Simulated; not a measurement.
Geometry optimisation: input, command and trajectory.

```yaml
crystal:
  lattice:
    - [2.7257420446, 0.0, 0.0]
    - [-1.3628710223, 2.3605618548, 0.0]
    - [0.0, 0.0, 4.7090717796]
  atoms:
    - { symbol: Pt, position: [0.6666666667, 0.3333333333, 0.75] }
    - { symbol: Pt, position: [0.3333333333, 0.6666666667, 0.25] }
basis:
  ecutwfc: 420
kpoints:
  mp_grid: { grid: [18, 18, 10] }
hamiltonian:
  xc: pbesol
scf:
  occupations: { method: gaussian, width: 0.1 }
output:
  forces: true
  stress: true
  eigenvalues: true
  write_density: true
  write_potential: true
  elf: true
  volumetric_format: npy
relax:
  adjacent_minimum: "off"
  f_tol: 0.005
  max_steps: 80
  cell: { stress_tol: 0.05 }
```

```bash
dft run input.yaml --threads 1 --pin off --max-ram 2560MiB --backend cpu --events-out ev --progress --plain --runs-dir out
```

All numbers below come from DFT PBEsol, scalar-relativistic, plane waves, PAW.

Of 4 frames 3 are shown, positions in Å and forces in eV/Å; the SCF threshold varies from step to step. Steps run on the plane waves of an earlier cell, with a Pulay correction in the pressure. The basis is chosen afresh for the last frame, the zero of the energies, and at times for earlier ones too; energy and pressure step there, also at an unchanged geometry. The mark taken_back stands on steps that the optimiser undid.

```xyz
2
Lattice="2.7257 0.0000 0.0000 -1.3629 2.3606 0.0000 0.0000 0.0000 4.7091" Properties=species:S:1:pos:R:3:forces:R:3 pbc="T T T" step=1 free_energy_over_end_meV_per_atom=0.01 pressure_GPa=-0.25
Pt    1.3629    0.7869    3.5318    0.0000    0.0000    0.0000
Pt    0.0000    1.5737    1.1773    0.0000    0.0000    0.0000
2
Lattice="2.7239 0.0000 0.0000 -1.3619 2.3590 0.0000 0.0000 0.0000 4.7029" Properties=species:S:1:pos:R:3:forces:R:3 pbc="T T T" step=2 free_energy_over_end_meV_per_atom=0.03 pressure_GPa=0.49 taken_back
Pt    1.3619    0.7863    3.5272    0.0000    0.0000    0.0000
Pt    0.0000    1.5726    1.1757    0.0000    0.0000    0.0000
2
Lattice="2.7252 0.0000 0.0000 -1.3626 2.3601 0.0000 0.0000 0.0000 4.7068" Properties=species:S:1:pos:R:3:forces:R:3 pbc="T T T" step=4 free_energy_over_end_meV_per_atom=0.00 pressure_GPa=0.00
Pt    1.3626    0.7867    3.5301    0.0000    0.0000    0.0000
Pt    0.0000    1.5734    1.1767    0.0000    0.0000    0.0000
```

It took 24 s on 1 thread of Intel(R) Xeon(R) Platinum 8488C (Sapphire Rapids), with other jobs on the host, peak memory 0.45 GiB.

Spin–orbit coupling is left out, which can shift energies with elements as heavy as these.